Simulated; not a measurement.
# OsRu: strain energy, fitted

OsRu, P-6m2, a = 2.735 Å, c = 4.328 Å. The structure is a Materials Project entry; whether it is the stable form wasn't checked. The program: PBE, PAW, 420 eV, Γ-centred 18×18×10 mesh on 2 atoms, Gaussian smearing 0.10 eV; no spin polarisation. Series: biaxial strain in the a-b plane, c and atoms relaxed; x is the strain in per cent. y is the free energy over the unstrained cell, V0 = 14.021 Å³/atom.

| x (%) | y (meV/atom) |
| --- | --- |
| -6.0 | 299.13 |
| -4.0 | ? |
| -2.0 | 27.93 |
| 0.0 | 0.00 |
| 2.0 | 23.51 |
| 4.0 | 87.31 |
| 6.0 | 183.62 |

Q: Fit y = c2 x² + c3 x³ to the other rows, turn c2 into a modulus, and predict the missing energy.

A: Least squares on the rows shown. y = 6.6865 x² − 0.26908 x³. In eV per unit strain² c2 is 66.86; M is the biaxial modulus (E = M V0 ε²): 66.86 × 160.2 / (14.021) = 764 GPa. With a term in x⁴ added, the coefficient of x² becomes 6.387, 4 % less, which shows how far this figure hangs on the form. At x = -4.0 the fit asked for gives 124.21 meV/atom. The run gave 121.90 meV/atom, so the fit is 2.31 meV/atom too high, within twice the rms miss on the fitted rows (1.36 meV/atom).

Spin–orbit coupling is left out, which can shift energies with elements as heavy as these.

Wall time of the runs with 2 atoms in the input, where recorded: PBE single point, 7.4 s; PBE cell relaxation (6 runs), 23 to 29 s each. They ran on one thread (processor not recorded). This isn't a like-for-like benchmark. The program was a development build.
